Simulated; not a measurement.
# TaW (Cmmm): a series of runs, part 2 of 2

Earlier steps stand in the parts before.

## (3) Phonons, PBEsol

Contents of input.yaml:

```yaml
crystal:
  lattice:
    - [1.61412879, -2.3070255, 0.0]
    - [1.61412879, 2.3070255, 0.0]
    - [0.0, 0.0, 4.52139841]
  atoms:
    - { symbol: W, position: [0.5, 0.5, 0.5] }
    - { symbol: Ta, position: [0.0, 0.0, 0.0] }
hamiltonian:
  xc: pbesol
  pseudopotentials: { kind: paw }
kpoints:
  mp_grid: { grid: [8, 8, 6] }
scf:
  occupations: { method: fermi_dirac, width: 0.05 }
phonons:
  method: dfpt
  qmesh: [2, 2, 2]
  temperatures: { t_max: 1000, t_step: 100 }
  qpath:
    path:
      - [[0.0, 0.0, 0.0], [0.3723803206, 0.3723803206, 0.0], [0.0, 0.5, 0.0], [0.0, 0.5, 0.5], [0.3723803206, 0.3723803206, 0.5], [0.0, 0.0, 0.5], [0.0, 0.0, 0.0], [-0.5, 0.5, 0.0], [-0.3723803206, 0.6276196794, 0.0], [-0.3723803206, 0.6276196794, 0.5], [-0.5, 0.5, 0.5], [-0.5, 0.5, 0.0]]
      - [[0.0, 0.0, 0.5], [-0.5, 0.5, 0.5]]
    npoints: 8
```

Potentials or basis: built-in PAW.

Run with:

```console
dft run input.yaml --threads 2 --pin off --max-ram 5632MiB --backend cpu --events-out ev --progress --plain --runs-dir out
```

Output:

```text
Warning: RAYON_NUM_THREADS=2 ignored (pool sized by the plan → 2); use --threads N
Engine: dft, x86_64-unknown-linux-gnu
Pseudopotentials: kind: paw
Pseudopotential: W, paw, valence charge 14, recommended cutoff 420 eV (normal), W.paw
Pseudopotential: Ta, paw, valence charge 13, recommended cutoff 420 eV (normal), Ta.paw
Functional definition: PBEsol
  exchange = pbesol_x
  correlation = pbesol_c
Crystal: 2 atoms, lattice volume = 33.674 Å³
Basis set: ecut = 420 eV, 649 PW (Γ), exchange–correlation on 40×40×64 points (8 copies of the dense FFT grid, shifted against one another)
Bands: 18, of which v1, the nominal top of the filled ones, is band 14 counted from 1 (13 counted from 0)
Symmetry: 8 space group operations
k-points: 84 of 384
Non-local potential: W, projectors of the file, l = 0: 3, l = 1: 2, l = 2: 2, l = 3: 1
Non-local potential: Ta, projectors of the file, l = 0: 3, l = 1: 2, l = 2: 2, l = 3: 1
[... 57 lines left out ...]
  k-point 0: bands = ["-53.1635", "-46.7922", "-17.5186", "-17.1245", "-16.9570", "-13.2962", "-12.9455", "-12.7498", "11.7020", "15.1533", "17.8718", "20.0233", "20.1858", "20.4799", "21.8467", "22.9163", "23.1361", "24.1014"]
  k-point 1: bands = ["-53.1634", "-46.7925", "-17.4988", "-17.1227", "-16.9570", "-13.3301", "-12.9498", "-12.7498", "12.0304", "15.1676", "17.9885", "20.1626", "20.2799", "20.3412", "20.9836", "22.8394", "23.0990", "23.9543"]
  k-point 2: bands = ["-53.1632", "-46.7931", "-17.4584", "-17.1189", "-16.9569", "-13.3988", "-12.9582", "-12.7497", "12.9276", "14.9713", "18.2992", "19.6385", "19.8099", "20.2037", "21.2487", "22.3598", "23.0269", "23.6624"]
  k-point 83: bands = ["-53.0790", "-46.6686", "-17.8229", "-17.4668", "-17.2847", "-13.9247", "-13.4313", "-13.2102", "16.4276", "16.8510", "17.4821", "17.8493", "20.2923", "20.9201", "21.2140", "21.9669", "25.8525", "27.7716"]
--- Phonons (Γ-DFPT): 6 representative perturbations + reference (Σ response iterations 17) ---
  ASR residual: 2.518e-4 → 0.000e0 eV/Å²; symmetrization residual: 3.040e-5 eV/Å²
  ASR residual per site (eV/Å²): 2.52e-4 1.32e-4
  Γ frequencies (cm⁻¹): 0.00 0.00 0.00 139.34 157.61 199.24
--- Phonons (arbitrary-q DFPT): 6 irreducible q on the 2×2×2 mesh ---
  q = [0.0000, 0.0000, 0.0000] (star 1, of the zone-centre solve; hermiticity 4.57e-6, symmetrization 5.90e-15): -0.00 0.00 0.00 139.34 157.61 199.24
  q = [0.0000, 0.0000, -0.5000] (star 1, 6 solved perturbations on 84 of 384 k-point pairs; hermiticity 2.52e-8, symmetrization 4.74e-8): 86.20 87.09 93.07 98.41 144.04 145.56
  q = [0.0000, -0.5000, 0.0000] (star 2, 6 solved perturbations on 136 of 384 k-point pairs; hermiticity 6.67e-7, symmetrization 3.14e-8): 137.68 139.32 139.44 152.20 172.31 198.13
  q = [0.0000, -0.5000, -0.5000] (star 2, 6 solved perturbations on 136 of 384 k-point pairs; hermiticity 2.72e-6, symmetrization 5.90e-12): 130.16 130.97 141.70 163.43 182.63 198.59
  q = [-0.5000, -0.5000, 0.0000] (star 1, 6 solved perturbations on 84 of 384 k-point pairs; hermiticity 1.50e-6, symmetrization 8.02e-15): 121.35 137.59 180.21 184.65 190.49 204.67
  q = [-0.5000, -0.5000, -0.5000] (star 1, 6 solved perturbations on 84 of 384 k-point pairs; hermiticity 1.50e-8, symmetrization 3.35e-9): 151.47 159.33 164.00 171.10 180.57 199.25
  sum rule: each row above includes the acoustic sum rule's correction from the zone centre's row sums; it moved no ω² by more than (0.61 cm⁻¹)²
  mesh force constants: q→R imaginary residual 8.28e-18; ASR residual 2.518e-4 → 0.000e0 eV/Å²; symmetrization residual 3.553e-15 eV/Å²
  interpolated dispersion: 98 rows × 6 modes
  density of states and harmonic sums: on the 24×24×14 q-mesh, interpolated from the force constants of a 2×2×2 supercell (no non-analytic term)
  largest difference from the sums on the solved wave vectors: F 7.30e-2 eV, S 1.05e-4 and C_V 3.23e-5 eV/K
  zero-point energy: 0.055535 eV/cell   skipped modes (ω ≤ 0): 3   left out of the sums: 6.20e-5 of the cell's modes: C_V's classical limit lies that fraction below 3 k_B per atom; for a crystal, a wire or a layer, F and S can be off by more, and a phonons.interpolated_qmesh denser along its periods is the remedy for the sampling
```

phbands.tsv:

```text
# q_distance	omega_0_inv_cm	omega_1_inv_cm	omega_2_inv_cm	omega_3_inv_cm	omega_4_inv_cm	omega_5_inv_cm	omega_0_thz	omega_1_thz	omega_2_thz	omega_3_thz	omega_4_thz	omega_5_thz
[... 97 lines left out ...]
10.206295	110.540431	119.496674	124.778334	136.065095	150.541107	152.919539	3.313919	3.582420	3.740760	4.079129	4.513109	4.584412
10.376514	123.237040	135.755369	139.878572	151.092737	155.355327	160.949815	3.694554	4.069844	4.193454	4.529646	4.657436	4.825154
10.546733	134.742530	150.265049	150.632757	157.457487	162.727073	175.433065	4.039479	4.504833	4.515856	4.720457	4.878435	5.259351
10.716952	143.777092	155.934119	161.059893	161.548260	171.730319	188.213737	4.310329	4.674787	4.828454	4.843095	5.148345	5.642506
10.887171	149.509838	158.510254	163.254555	168.667315	178.267245	196.430137	4.482192	4.752018	4.894248	5.056519	5.344318	5.888827
11.057389	151.471448	159.327814	164.003576	171.096939	180.574688	199.247065	4.541000	4.776528	4.916704	5.129357	5.413493	5.973277
```

Wall time 67 s (2 threads of Intel Xeon Platinum 8375C at 2.90GHz (Ice Lake), shared host); peak memory 0.6 GiB.

Results:

```
Free energy              : -20063.1954 eV
Band gap on the k mesh   : none (metal or under the smearing width)
Highest phonon frequency : 205 cm⁻¹
```

Levels at points of the mesh, in eV from the Fermi level:
```
              k point  band 12  band 13  band 14  band 15  band 16  band 17
   (0.00, 0.00, 0.00)    -0.19    -0.03     0.26     1.63     2.70     2.92
  (0.00, 0.00, -0.50)    -0.95    -0.74    -0.22     1.96     2.01     2.78
  (0.00, -0.50, 0.00)    -1.74    -1.32    -0.89     2.23     3.47     3.59
 (0.00, -0.50, -0.50)    -2.11     1.28     1.64     2.89     3.11     4.32
 (-0.50, -0.50, 0.00)    -2.36     1.27     3.39     4.47     5.52     6.29
(-0.50, -0.50, -0.50)    -2.37     0.08     0.70     1.00     1.75     5.64
```

Phonon frequencies in cm⁻¹ (negative: imaginary):
```tsv
q point	frequencies
(0.000, 0.000, 0.000)	0 0 0 139 158 199
(0.000, 0.000, -0.500)	86 87 93 98 144 146
(0.000, -0.500, 0.000)	138 139 139 152 172 198
(0.000, -0.500, -0.500)	130 131 142 163 183 199
(-0.500, -0.500, 0.000)	121 138 180 185 190 205
(-0.500, -0.500, -0.500)	151 159 164 171 181 199
```

Caveat: the q mesh is small, so phonon branches between its points and thermal values are rough; the PAW data sets come from PBE, with cores solved anew for the run's functional, which leaves a small shift of forces and pressure. The run has no spin-orbit coupling, so splittings on Ta, W are missing.

## (4) Elastic constants, PBEsol

Contents of input.yaml:

```yaml
crystal:
  lattice:
    - [1.61412879, -2.3070255, 0.0]
    - [1.61412879, 2.3070255, 0.0]
    - [0.0, 0.0, 4.52139841]
  atoms:
    - { symbol: W, position: [0.5, 0.5, 0.5] }
    - { symbol: Ta, position: [0.0, 0.0, 0.0] }
hamiltonian:
  xc: pbesol
  pseudopotentials: { kind: paw }
kpoints:
  mp_grid: { grid: [8, 8, 6] }
scf:
  occupations: { method: fermi_dirac, width: 0.05 }
output:
  forces: true
  stress: true
elastic:
  mode: clamped_ion
  stencil: two_point
```

Run with:

```console
dft run input.yaml --threads 2 --pin off --max-ram 5632MiB --backend cpu --events-out ev --progress --plain --runs-dir out
```

It took 16 s on 2 threads of Intel Xeon Platinum 8375C at 2.90GHz (Ice Lake), shared host; peak memory 0.46 GiB.

It converged, with:

- Free energy: -20063.1954 eV
- Pressure: -5.2 GPa
- Band gap on the k mesh: none (metal or under the smearing width)
- Voigt bulk modulus: 240 GPa

Stress tensor (GPa, compression positive):
```
-6.29  0.00  0.00
 0.00 -5.00  0.00
 0.00  0.00 -4.40
```

Levels at points of the mesh, in eV from the Fermi level:
```csv
k point,band 12,band 13,band 14,band 15,band 16,band 17
"(0.00, 0.00, 0.00)",-0.19,-0.03,0.26,1.63,2.70,2.92
"(0.00, 0.00, -0.50)",-0.95,-0.74,-0.22,1.96,2.01,2.78
"(0.00, -0.50, 0.00)",-1.74,-1.32,-0.89,2.23,3.47,3.59
"(0.00, -0.50, -0.50)",-2.11,1.28,1.64,2.89,3.11,4.32
"(-0.50, -0.50, 0.00)",-2.36,1.27,3.39,4.47,5.52,6.29
"(-0.50, -0.50, -0.50)",-2.37,0.08,0.70,1.00,1.75,5.64
```

Elastic tensor in Voigt notation (GPa, ions clamped, in the Cartesian axes of the cell as first typed):
```
350 175 184   0   0   0
176 341 190   0   0   0
185 191 370   0   0   0
  0   0   0  99   0   0
  0   0   0   0  72   0
  0   0   0   0   0  45
```

Caveat: the cell is more than 3 GPa from zero pressure, which shifts response properties; elastic constants of metals need much finer meshes, so these are rough; the PAW data sets come from PBE, with cores solved anew for the run's functional, which leaves a small shift of forces and pressure. The run has no spin-orbit coupling, so splittings on Ta, W are missing.

## (5) The reference run

An earlier run on the cell as given: functional PBEsol; potentials or basis built-in PAW; cutoff 420 eV (not typed: the program's choice for these potentials); k mesh 10 × 10 × 6; occupations fermi-dirac, width 0.05 eV; no spin polarisation.

* Pressure: -5.0 GPa
* Band gap on the k mesh: none (metal or under the smearing width)

## (6) Overview

```tsv
task	spin	k mesh	points for each segment of the path	q mesh	atoms under strain	gap on the mesh (eV)	pressure (GPa)
band structure	SOC, no magnetisation	10 × 10 × 6	14	-	-	none	-4.9
phonons	off	8 × 8 × 6	8	2 × 2 × 2	-	none	-
elastic constants	off	8 × 8 × 6	-	-	clamped	none	-5.2
single point	off	10 × 10 × 6	-	-	-	none	-5.0
```

Alike in all rows: level PBEsol; potentials or basis built-in PAW; cell as given; cutoff (eV) 420; smearing fermi-dirac 0.05 eV.

Every run on the cell as given and a fine mesh finds a metal.

Caveats: the PAW data sets come from PBE, with cores solved anew for the run's functional, which leaves a small shift of forces and pressure; the cell is more than 3 GPa from zero pressure, which shifts response properties (some runs); elastic constants of metals need much finer meshes, so these are rough (some runs).

Absolute energies hang on the potentials; compare differences alone.
